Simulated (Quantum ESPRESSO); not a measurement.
## SrB6 under changes of volume

One of the cells (10.509 Å³/atom); the others are scaled copies at fixed shape and fractional positions:

```
Sr B
1.0
     4.19000    0.00000    0.00000
     0.00000    4.19000    0.00000
     0.00000    0.00000    4.19000
Sr B
1 6
Direct
  0.00000 0.00000 0.00000
  0.50000 0.79300 0.50000
  0.50000 0.20700 0.50000
  0.79300 0.50000 0.50000
  0.20700 0.50000 0.50000
  0.50000 0.50000 0.79300
  0.50000 0.50000 0.20700
```

```yaml
Program: Quantum ESPRESSO 7.5
Functional: LDA
Potentials_or_basis: GBRV 1.5 LDA
Cutoff: 612 eV
Density_cutoff: 4898 eV
k_mesh: 6 × 6 × 6
Occupations: fermi-dirac, width 0.05 eV
Spin: no spin polarisation
```

```csv
volume (Å³/atom),energy over the lowest point (meV/atom),pressure (GPa)
9.878,6.27,6.0
10.088,?,?
10.298,0.00,-1.1
10.509,3.48,-4.2
10.719,10.82,-7.0
10.929,21.72,-9.6
11.139,35.84,-12.0
```

Problem. What does the run at 10.088 Å³/atom give?

Solution. Energy over the lowest point 0.80 meV/atom; pressure 2.3 GPa.

Worked out: A Birch-Murnaghan fit of order 3 (a polynomial in V^(-2/3)) to the other rows has its minimum at 10.23 Å³/atom with B0 = V·E''(V) = 163 GPa and B' = 3.5 at fixed shape and positions, which overstates the stiffness. It gives 0.80 meV/atom at 10.088 Å³/atom, against the run's 0.80, and -dE/dV = 2.3 GPa, against 2.3.

Energies are extrapolated to zero smearing.

Cost: 7 timed runs behind this (LDA single point; inputs of 7 atoms) needed 15 to 18 s of wall time each (median 17 s), on 2 MPI ranks of AMD EPYC 7R43 (Zen 3). Launch command: `OMP_NUM_THREADS=1 mpirun -n 2 pw.x -nk 2 -in pw.in > pw.out`. The hosts were shared with other jobs.
